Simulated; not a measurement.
EuZn2As2:

```
Eu As Zn
1.0
     4.20701    0.00000    0.00000
    -2.10350    3.64337    0.00000
     0.00000    0.00000    7.08760
Eu As Zn
1 2 2
Direct
  0.00000 0.00000 0.00000
  0.33333 0.66667 0.26695
  0.66667 0.33333 0.73305
  0.33333 0.66667 0.63249
  0.66667 0.33333 0.36751
```

The cell is a database's computed one.

| Quantity | Value |
| --- | --- |
| Program | unnamed code |
| Task | relaxation of cell and atoms |
| Functional | revPBE |
| Dispersion | D3(BJ) |
| Potentials or basis | built-in PAW |
| Cutoff | 420 eV (not typed: the program's choice for these potentials) |
| k mesh | 7 × 7 × 4 |
| Occupations | fermi-dirac, width 0.05 eV |
| Spin | collinear spin, ferromagnetic start |
| Starting moments | [7.0, 0.0, 0.0, 0.0, 0.0] μB |

At the start: volume 21.73 Å³/atom.

Problem. How do energy, volume and symmetry change on relaxing?

Solution. It ends after 6 steps and the volume is 20.57 Å³/atom (-5.3 %); space group P-3m1 (No. 164, to 0.05 Å); moment 6.97 μB per cell.

The path:
```tsv
step	energy change (eV)	largest force (eV/Å)	volume (Å³)
1	0.0000	0.1610	108.64
2	-0.0599	0.2695	101.84
3	-0.0689	0.0517	102.81
4	-0.0693	0.0103	102.89
5	-0.0694	0.0038	102.87
6	-0.0665	0.0041	102.87
```

Final structure:
```
Eu As Zn
1.0
     4.15931    0.00000    0.00000
    -2.07965    3.60207    0.00000
     0.00000    0.00000    6.86622
Eu As Zn
1 2 2
Direct
  0.00000 0.00000 0.00000
  0.33333 0.66667 0.26102
  0.66667 0.33333 0.73898
  0.33333 0.66667 0.63400
  0.66667 0.33333 0.36600
```

Caveat: the plane-wave basis is chosen anew once the cell has moved, so the energies of steps on either side of that aren't comparable; a cell with one magnetic atom can't hold antiferromagnetic order, which such compounds often take; without U or exact exchange the f levels are misplaced, which can close gaps and shift moments and volumes; pairwise dispersion overbinds metals, which lowers pressure and volume; the PAW data sets come from PBE, with cores solved anew for the run's functional, which leaves a small shift of forces and pressure.

Time and hardware: the revPBE+D3(BJ) cell relaxation behind this (5 atoms in its input) took 68 s of wall time on 2 threads of Arm Neoverse V2, with a peak memory of 0.59 GiB. Command: `dft run input.yaml --threads 2 --pin off --max-ram 5632MiB --backend cpu --events-out ev --progress --plain --runs-dir out`. The host was shared with other jobs. The program was a development build.
